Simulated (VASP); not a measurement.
Crystal: TaSe2.

```xyz
3
Lattice="3.5098 0.0000 0.0000 -1.7549 3.0396 0.0000 0.0000 0.0000 6.5996" Properties=species:S:1:pos:R:3 pbc="T T T"
Ta    0.0000    0.0000    0.0000
Se    1.7549    1.0132    4.9721
Se    0.0000    2.0264    1.6275
```

The cell is a database's computed one.

```yaml
Program: VASP 6.6.1
Task: relaxation of cell and atoms
Functional: rev-vdW-DF2
Potentials_or_basis: VASP PAW PBE potentials, release 64 (Ta_pv, Se)
Cutoff: 600 eV
k_mesh: 12 × 12 × 6
Occupations: methfessel-paxton, width 0.1 eV
Spin: no spin polarisation
```

At the start: pressure -0.2 GPa; volume 23.47 Å³/atom.

Question: Where does the relaxation end?

Answer: Over 19 steps the energy falls by 13.9 meV/atom and the volume is 21.79 Å³/atom (-7.1 %); space group P-3m1 (No. 164, to 0.05 Å).

Step by step:
```
step  energy change (eV)  largest force (eV/Å)  pressure (GPa)  volume (Å³)
   1              0.0000                0.3697           -0.16        70.41
   2             -0.0119                0.0746           -1.07        70.17
   3             -0.0124                0.0129           -1.27        70.12
   4             -0.0180                0.1580            0.29        68.57
   5             -0.0180                0.1488            0.20        68.66
   6             -0.0215                0.1250            0.12        68.33
   7             -0.0301                0.0528            0.03        67.31
   8             -0.0380                0.0967            0.01        65.30
   9             -0.0399                0.0993            0.80        64.74
  10             -0.0410                0.0259            0.50        64.95
  11             -0.0380                0.1592           -1.24        65.87
  12             -0.0415                0.0249            0.00        65.20
  13             -0.0415                0.0240            0.00        65.20
  14             -0.0415                0.0216            0.04        65.18
  15             -0.0415                0.0229            0.06        65.19
  16             -0.0416                0.0093            0.06        65.26
  17             -0.0416                0.0035            0.07        65.32
  18             -0.0416                0.0203           -0.13        65.46
  19             -0.0416                0.0066           -0.04        65.38
```

Final structure:
```yaml
crystal:
  lattice:
    - [3.47046, 0.00000, 0.00000]
    - [-1.73523, 3.00550, 0.00000]
    - [0.00000, 0.00000, 6.26809]
  atoms:
    - { symbol: Ta, position: [0.00000, 0.00000, 0.00000] }
    - { symbol: Se, position: [0.66667, 0.33333, 0.73413] }
    - { symbol: Se, position: [0.33333, 0.66667, 0.26587] }
```

Caveat: the PAW data sets were made with another functional, which shifts forces and pressure a little.

The rev-vdW-DF2 cell relaxation behind this (3 atoms in its input) took 27 min on one MPI rank of Intel Xeon Platinum 8488C (Sapphire Rapids). Launch command: `mpirun -np 1 vasp_std > vasp.out`. The host was shared with other jobs, which can slow a run.
